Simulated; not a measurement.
# HfO2 (P4_2/nmc): a series of runs, part 2 of 2

The steps go on from the part before.

## Step 4: Band structure, r2SCAN

input.yaml reads:

```yaml
crystal:
  lattice:
    - [3.55801933, 0.0, 0.0]
    - [0.0, 3.55801933, 0.0]
    - [0.0, 0.0, 5.17186121]
  atoms:
    - { symbol: Hf, position: [0.0, 0.0, 0.0] }
    - { symbol: Hf, position: [0.5, 0.5, 0.5] }
    - { symbol: O, position: [0.0, 0.5, 0.19720788] }
    - { symbol: O, position: [0.5, 0.0, 0.30279212] }
    - { symbol: O, position: [0.5, 0.0, 0.80279212] }
    - { symbol: O, position: [0.0, 0.5, 0.69720788] }
kpoints:
  mp_grid: { grid: [8, 8, 5] }
  band_path:
    path:
      - [0.0, 0.0, 0.0]
      - [0.0, 0.5, 0.0]
      - [0.5, 0.5, 0.0]
      - [0.0, 0.0, 0.0]
      - [0.0, 0.0, 0.5]
      - [0.0, 0.5, 0.5]
      - [0.5, 0.5, 0.5]
      - [0.0, 0.0, 0.5]
    npoints: 12
scf:
  occupations: { method: fermi_dirac, width: 0.05 }
hamiltonian:
  xc: r2scan
  pseudopotentials: { kind: all_electron, lapw: { basis_error: 0.002 } }
output:
  forces: true
  stress: true
  eigenvalues: true
```

Potentials or basis: all-electron LAPW, scalar-relativistic.

On the command line:

```sh
$ dft run input.yaml --threads 4 --pin off --max-ram 12288MiB --backend cpu --events-out ev --progress --plain --runs-dir out
```

The log of the run:

```text
Warning: RAYON_NUM_THREADS=4 ignored (pool sized by the plan → 4); use --threads N
LAPW: plane waves up to 10.363 Å⁻¹, error target 2.0e-3 eV per atom; small_component_spin mean_spin; O in spheres of 0.871 Å, 8 of its electrons in bands, Dirac shells []; Hf in spheres of 1.180 Å, 44 of its electrons in bands, Dirac shells [] (how accurate: hamiltonian.pseudopotentials.lapw.basis_error, Limitations)
[... 69 lines left out ...]
  k-point 2: bands = ["-498.6816", "-498.6816", "-493.5879", "-493.5879", "-493.5879", "-493.5879", "-363.4041", "-363.4041", "-363.3890", "-363.3890", "-363.3890", "-363.3890", "-187.9242", "-187.9242", "-187.9085", "-187.9085", "-187.9048", "-187.9048", "-187.9048", "-187.9048", "-187.8903", "-187.8903", "-46.6572", "-46.6517", "-14.9239", "-14.7821", "-14.6269", "-14.6269", "-14.5918", "-14.5918", "-3.4036", "-2.8165", "-2.1408", "-1.8740", "4.9539", "4.9539", "4.9617", "4.9670", "4.9670", "4.9799", "4.9896", "4.9896", "4.9941", "5.0019", "5.0063", "5.0063", "5.0283", "5.0833", "10.8212", "10.8212", "11.0369", "11.4249", "11.4249", "11.6469", "12.4235", "13.0357", "14.3523", "14.3523", "15.0564", "15.0564", "20.8307", "21.0998", "21.2727", "21.5375", "23.8155", "25.0743", "25.0743", "25.1302", "25.2640", "25.7772", "25.7772", "26.2470"]
  k-point 44: bands = ["-498.6816", "-498.6816", "-493.5879", "-493.5879", "-493.5879", "-493.5879", "-363.4041", "-363.4041", "-363.3890", "-363.3890", "-363.3890", "-363.3890", "-187.9242", "-187.9242", "-187.9085", "-187.9085", "-187.9048", "-187.9048", "-187.9048", "-187.9048", "-187.8903", "-187.8903", "-46.6425", "-46.6425", "-14.9753", "-14.9753", "-14.8733", "-14.8733", "-14.7151", "-14.7151", "-2.1021", "-2.1021", "-1.9782", "-1.9782", "4.9306", "4.9306", "4.9563", "4.9563", "4.9669", "4.9669", "4.9685", "4.9685", "4.9714", "4.9714", "5.0124", "5.0124", "5.0263", "5.0263", "10.1286", "10.1286", "10.9812", "10.9812", "12.8281", "12.8281", "13.4628", "13.4628", "13.6339", "13.6339", "15.0340", "15.0340", "21.5934", "21.5934", "21.9240", "21.9240", "23.0515", "23.0515", "23.1715", "23.1715", "25.0037", "25.0037", "29.5931", "29.5931"]
```

Run time: 20 s. Hardware: 4 threads of Intel Xeon 6975P-C (Granite Rapids), shared host; peak memory 0.98 GiB.

Results:

```
Free energy             : -828799.6856 eV
Pressure                : 4.1 GPa
Largest force           : 0.062 eV/Å
Band gap on the k mesh  : 5.31 eV, indirect (least direct gap 5.38 eV)
Band gap along the path : 5.31 eV, indirect (least direct gap 5.38 eV)
```

Forces on the atoms (eV/Å):
```
Hf   0.000  0.000  0.000
Hf   0.000  0.000  0.000
O    0.000  0.000  0.062
O    0.000  0.000 -0.062
O    0.000  0.000 -0.062
O    0.000  0.000  0.062
```

Levels at the corners of the path, in eV from the valence-band top:
```csv
point,band 57,band 58,band 59,band 60,band 61,band 62,band 63,band 64
Γ,-0.65,-0.13,-0.07,-0.07,5.31,5.33,6.57,6.78
X,-1.44,-1.44,-0.15,-0.15,5.69,5.69,6.74,6.74
M,-0.79,-0.79,-0.47,-0.47,6.34,6.34,6.72,6.72
Γ,-0.65,-0.13,-0.07,-0.07,5.31,5.33,6.57,6.78
Z,-0.66,-0.66,0.00,0.00,5.98,5.98,6.29,6.29
R,-1.41,-1.41,-0.96,-0.96,5.83,5.83,6.22,6.22
A,-1.44,-1.44,0.00,0.00,6.55,6.55,6.88,6.88
Z,-0.66,-0.66,0.00,0.00,5.98,5.98,6.29,6.29
```

Caveat: spin-orbit coupling is left out, which moves the levels of the heavy elements. r2SCAN opens gaps a little over a GGA but as a rule still falls short of measured ones.

## Step 5: Band structure, PBE

input.yaml: that of step 4 with these lines changed.

```diff
@@ -28,3 +28,3 @@
 hamiltonian:
-  xc: r2scan
+  xc: pbe
   pseudopotentials: { kind: all_electron, lapw: { basis_error: 0.002 } }
```

On the command line:

```sh
$ dft run input.yaml --threads 4 --pin off --max-ram 12288MiB --backend cpu --events-out ev --progress --plain --runs-dir out
```

Run time: 21 s. Hardware: 4 threads of Intel Xeon 6975P-C (Granite Rapids), shared host; peak memory 0.87 GiB.

The run converged. Its results:

| Quantity | Value |
| --- | --- |
| Free energy | -828704.4982 eV |
| Pressure | 10.0 GPa |
| Largest force | 0.138 eV/Å |
| Band gap on the k mesh | 4.77 eV, indirect (least direct gap 4.83 eV) |
| Band gap along the path | 4.76 eV, indirect (least direct gap 4.83 eV) |

Forces on the atoms (eV/Å):
```
Hf   0.000  0.000  0.000
Hf   0.000  0.000  0.000
O    0.000  0.000  0.138
O    0.000  0.000 -0.138
O    0.000  0.000 -0.138
O    0.000  0.000  0.138
```

Stress tensor (GPa, compression positive):
```
10.33  0.00  0.00
 0.00 10.33  0.00
 0.00  0.00  9.42
```

Levels at the corners of the path, in eV from the valence-band top:
```
point  band 56  band 57  band 58  band 59  band 60  band 61  band 62  band 63  band 64  band 65
    Γ    -1.31    -0.68    -0.12    -0.07    -0.07     4.76     4.78     6.02     6.25     6.55
    X    -2.17    -1.40    -1.40    -0.15    -0.15     5.18     5.18     6.20     6.20     7.55
    M    -1.07    -0.80    -0.80    -0.50    -0.50     5.80     5.80     6.20     6.20     7.35
    Γ    -1.31    -0.68    -0.12    -0.07    -0.07     4.76     4.78     6.02     6.25     6.55
    Z    -2.71    -0.63    -0.63     0.00     0.00     5.44     5.44     5.75     5.75     8.72
    R    -1.89    -1.37    -1.37    -0.94    -0.94     5.32     5.32     5.68     5.68     7.59
    A    -1.90    -1.43    -1.43    -0.01    -0.01     6.03     6.03     6.35     6.35     7.48
    Z    -2.71    -0.63    -0.63     0.00     0.00     5.44     5.44     5.75     5.75     8.72
```

Caveat: spin-orbit coupling is left out, which moves the levels of the heavy elements.

## Step 6: The runs side by side

| level | gap on the mesh (eV) | pressure (GPa) | largest force (eV/Å) |
| --- | --- | --- | --- |
| PBEsol | 4.65 | 1.9 | 0.09 |
| LDA | 4.56 | -4.6 | 0.03 |
| r2SCAN | 5.31 | 4.1 | 0.06 |
| PBE | 4.77 | 10.0 | 0.14 |

Alike in all rows: task band structure; potentials or basis all-electron LAPW, scalar-relativistic; no spin polarisation; cell as given; k mesh 8 × 8 × 5; cutoff (eV) 409; smearing fermi-dirac 0.05 eV; basis error allowed 0.002 eV/atom.

On the cell as given the gap runs from 4.55 eV (LDA) to 5.31 eV (r2SCAN). The pressure there spans -4.6 GPa (LDA) to 10.0 GPa (PBE); a positive pressure means that this level wants a larger cell, a negative one a smaller.

Caveats: spin-orbit coupling is left out, which moves the levels of the heavy elements.

Compare energies only between runs with the same functional and basis.
